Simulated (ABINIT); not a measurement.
SrAlSiH:

```
Sr Si Al H
1.0
     4.22939    0.00000    0.00000
    -2.11470    3.66276    0.00000
     0.00000    0.00000    4.96478
Sr Si Al H
1 1 1 1
Direct
  0.00000 0.00000 0.00018
  0.33333 0.66667 0.55473
  0.66667 0.33333 0.46043
  0.66667 0.33333 0.10765
```

The cell comes from a database or a generator and needn't be the stable form of this composition.

| Quantity | Value |
| --- | --- |
| Program | ABINIT 10.8.3 (patched build) |
| Task | single point |
| Functional | PBE |
| Potentials or basis | JTH PAW PBE v2.0 |
| Cutoff | 680 eV |
| k mesh | 7 × 7 × 6 |
| Occupations | fermi-dirac, width 0.05 eV |
| Spin | no spin polarisation |

On this cell: pressure -0.1 GPa; largest force 0.028 eV/Å; band gap on the k mesh 0.64 eV, indirect (least direct gap 1.31 eV).

The same run follows on a disturbed copy (atoms moved at random, drawn with an rms of 0.05 Å):

```xyz
4
Lattice="4.2294 0.0000 0.0000 -2.1147 3.6628 0.0000 0.0000 0.0000 4.9648" Properties=species:S:1:pos:R:3 pbc="T T T"
Sr   -0.0218   -0.0359   -0.0544
Si    0.0858    2.4071    2.7999
Al    2.1125    1.1890    2.3054
H     2.0833    1.2380    0.5580
```

What changes?

The energy moves by +14.4 meV/atom; pressure 0.2 GPa; largest force 0.893 eV/Å; band gap on the k mesh 0.48 eV, indirect (least direct gap 1.12 eV).

Forces in eV/Å, atoms in the order of the input:
```
Sr   0.121  0.079  0.302
Si  -0.875  0.123 -0.132
Al   0.639 -0.074 -0.152
H    0.114 -0.128 -0.018
```

Stress tensor (GPa, compression positive):
```
 0.38 -0.99 -0.44
-0.99  0.15  0.26
-0.44  0.26  0.20
```

Caveats: an odd mesh through Γ misses points on the zone boundary, where band edges often lie.

Run times: of two timed runs behind this (PBE single point; inputs of 4 atoms), the shorter took 81 s of wall time and the longer 4.6 min, on one thread of Intel Xeon at 2.7 GHz. Launch command: `abinit run.abi > log 2>&1`. The hosts were shared, so the times are rough.
